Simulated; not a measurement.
Trial inputs on SrGaSnH

All trials start from this input:

```yaml
crystal:
  lattice:
    - [4.4829020427, 0.0, 0.0]
    - [-2.2414510213, 3.8823070516, 0.0]
    - [0.0, 0.0, 5.1912]
  atoms:
    - { symbol: Sr, position: [0.0, 0.0, 0.0] }
    - { symbol: Ga, position: [0.6666666667, 0.3333333333, 0.6006] }
    - { symbol: Sn, position: [0.3333333333, 0.6666666667, 0.4521] }
    - { symbol: H, position: [0.6666666667, 0.3333333333, 0.9366] }
basis:
  ecutwfc: 420
kpoints:
  mp_grid: { grid: [6, 6, 4] }
hamiltonian:
  xc: pbe
scf:
  occupations: { method: gaussian, width: 0.1 }
output:
  forces: true
  stress: true
  eigenvalues: true
```

Command:

```bash
dft run input.yaml --threads 1 --pin off --max-ram 1331MiB --backend cpu --events-out ev --progress --plain --runs-dir out
```

The run converges in 7 SCF iterations on 24 irreducible k-points: pressure -0.03 GPa, largest force 0.015 eV/Å, gap on the sampled k-points 0.40 eV.

The inputs are trials, many of them unsound on purpose. Their numbers show the effect of the settings and aren't properties of the material. Each trial's input is given as a difference from the reference's; energies are extrapolated to zero smearing where there is one, and pressure is positive in compression.

Problem. Trial 1:

```diff
 scf:
+  lower_state_search: "off"
+  n_extra_bands: 0
+  max_iter: 77
```

What does the program give?

Solution. The program refuses the input:

```text
Error: inconsistent input (scf.n_extra_bands, scf.occupations.method): n_bands = 19 leaves no empty band above the 19 bands per channel that the deck's 38 electrons occupy, and the occupations search for the Fermi level (a smearing at a finite width, or tetrahedra): a level found among occupied bands alone can fill a metal as an insulator …
```

Next try, with these keys changed back:

```diff
 scf:
-  n_extra_bands: 0
```

The run converges in 7 SCF iterations on 24 irreducible k-points: the reference's energy to 0.01 meV per atom, pressure -0.03 GPa, largest force 0.015 eV/Å, gap on the sampled k-points 0.40 eV.

Problem. Trial 2:

```diff
 basis:
+  ecutrho_ratio: 3
 scf:
+  max_iter: 80
+  convergence: { dr2_threshold: "1e-4 eV" }
```

How does this run end?

Solution. The run converges in 6 SCF iterations on 24 irreducible k-points: energy 0.06 meV per atom below the reference, pressure -0.03 GPa, largest force 0.015 eV/Å, gap on the sampled k-points 0.40 eV. It warns that the density cutoff lies under the recommended one; that the SCF threshold is loose for the forces; that the SCF threshold is loose for the stress.

Problem. Trial 3:

```diff
 kpoints:
-  mp_grid: { grid: [6, 6, 4] }
+  mp_grid: { kspacing: 0.96 }
 hamiltonian:
+  hubbard:
+    sites: [{ species: Ga, l: d, u_eff: 2.9 }]
+    projectors: ortho-atomic
 scf:
+  max_iter: 100
 output:
+  band_gap: true
```

What happens?

Solution. The program refuses the input:

```text
Error: YAML parse error: error: line 27 column 3: unknown field `band_gap`, expected one of write_density, write_potential, write_potential_components, volumetric_format, write_bands, fatbands, populations, hubbard, elf, band_densities, bader, dos, optics, efg, charged_corrections, wannier …
```

Next try, without the unknown key:

```diff
 output:
-  band_gap: true
```

The run converges in 9 SCF iterations on 4 irreducible k-points: pressure 0.94 GPa, largest force 0.486 eV/Å, gap on the sampled k-points 0.38 eV. Under a U the state reached may not be the lowest.

Problem. Trial 4:

```diff
 basis:
-  ecutwfc: 420
+  ecutwfc: "12 Ha"
 scf:
+  convergence: { dr2_threshold: "1e-8 eV" }
```

What happens?

Solution. The run converges in 8 SCF iterations on 24 irreducible k-points: energy 11.3 meV per atom above the reference, pressure 0.01 GPa, largest force 0.013 eV/Å, gap on the sampled k-points 0.40 eV. It warns that the cutoff lies under the recommended one, 420 eV for these potentials; that the SCF threshold is loose for the stress.

Problem. Trial 5:

```diff
 kpoints:
-  mp_grid: { grid: [6, 6, 4] }
+  mp_grid: { grid: [3, 3, 2] }
 hamiltonian:
-  xc: pbe
+  xc: pbesol
+  dispersion: d3bjatm
 scf:
-  occupations: { method: gaussian, width: 0.1 }
+  occupations: { method: fixed }
+  mixing: { algorithm: broyden, beta: 0.68, ndim: 1 }
+  max_iter: 55
```

What does the program give?

Solution. The run converges in 9 SCF iterations on 6 irreducible k-points: pressure -3.95 GPa, largest force 0.129 eV/Å, gap on the sampled k-points 0.35 eV.

Problem. Trial 6:

```diff
 basis:
-  ecutwfc: 420
+  ecutwfc: 440
 kpoints:
-  mp_grid: { grid: [6, 6, 4] }
+  mp_grid: { grid: [3, 3, 2] }
 hamiltonian:
-  xc: pbe
+  xc: pw92
 scf:
-  occupations: { method: gaussian, width: 0.1 }
+  occupations: { method: cold }
+  eigensolver: { kind: davidson }
+  max_iter: 87
 output:
+  efg: {}
+magnetization:
+  spin_polarized: true
+  initial_magnetization: 4.0
+  spin_locking: { lock_magnetization: hard }
```

What does the program give?

Solution. The run converges in 10 SCF iterations on 6 irreducible k-points: pressure 4.89 GPa, largest force 0.207 eV/Å, no gap, cell moment 4.00 μB. It warns that field gradients leave spin–orbit coupling out; that the state wasn't tested for a lower one; that the SCF threshold is loose for the stress.

Cost: 7 of the runs behind this (inputs of 4 atoms) took 3.5 to 20 s of wall time each (median 9.3 s), on one thread (processor not recorded). Among them: PBE+U single point, 3.5 s; PBEsol+D3(BJ)+ATM single point, 5.4 s; PBE single point (4 runs), 6.9 to 11 s each. This isn't a like-for-like benchmark. The program was a development build.
